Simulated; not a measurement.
# BaAgBi: frozen-core PAW against all-electron methods

```xyz
6
Lattice="4.9423 0.0000 0.0000 -2.4712 4.2802 0.0000 0.0000 0.0000 9.1251" Properties=species:S:1:pos:R:3 pbc="T T T"
Ba    0.0000    0.0000    0.0000
Ba    0.0000    0.0000    4.5625
Ag    0.0000    2.8534    2.2813
Ag    2.4712    1.4267    6.8438
Bi    0.0000    2.8534    6.8438
Bi    2.4712    1.4267    2.2813
```

Atom numbers follow the list: Ba1, Ba2, Ag3, Ag4, Bi5, Bi6.

The cell is a measured one (Crystallography Open Database entry 2200912); the temperature and pressure of the measurement aren't taken into account, and nothing was relaxed.

No spin–orbit coupling, which matters for the heavy atoms here.

Levels of theory: DFT, PBE, PAW with the program's default frozen-core files, scalar-relativistic; DFT, PBE, all-electron PAW with datasets made for the crystal, scalar-relativistic; DFT, PBE, all-electron LAPW, scalar-relativistic.

For PAW: a Γ-centred 7×7×4 k mesh, Fermi–Dirac smearing of 0.08 eV, cutoff 420 eV, no spin polarisation. The crystal-made all-electron datasets (AE datasets) take a cutoff of 260 eV at this cell. LAPW targets a basis error of 1 meV/atom. The runs share mesh, smearing and spin set-up. Plane-wave (PAW) pressures include the program's estimate of the Pulay term.

Stress and pressure are positive in compression.

No spin–orbit coupling: at heavy atoms the gradients can be off by tens of per cent for that reason.

In a metal, gradients converge slowly with the k mesh: the values move by tens of per cent from one mesh to another, at times in sign, so only the comparison on one mesh counts.

Levels count from the Fermi level.

```csv
quantity,PAW,AE datasets,LAPW
pressure (GPa),2.28,2.29,2.29
stress xx (GPa),2.48,2.49,2.49
stress zz (GPa),1.90,1.90,1.90
highest filled level at Γ (eV),-0.348,-0.349,-0.349
lowest empty level at Γ (eV),0.161,0.162,0.162
highest filled level at M (eV),-1.064,-1.065,-1.065
lowest empty level at M (eV),0.088,0.088,0.088
highest filled level at L (eV),-1.107,-1.109,-1.109
lowest empty level at L (eV),0.513,0.513,0.513
field gradient Vzz at Ba1 (10²¹ V/m²),0.67,0.66,–
field gradient Vzz at Ag3 (10²¹ V/m²),12.41,12.42,–
field gradient Vzz at Bi5 (10²¹ V/m²),-35.79,-35.69,–
```

PAW's pressure differs from the LAPW value by about 0.01 GPa or less. Datasets made for the crystal and LAPW share parts of one code, so their agreement isn't an independent check.

Cost: 3 timed runs behind this (inputs of 6 atoms) needed 36 s to 2.2 min of wall time each, on 2 threads (processor not recorded). The program was a development build.
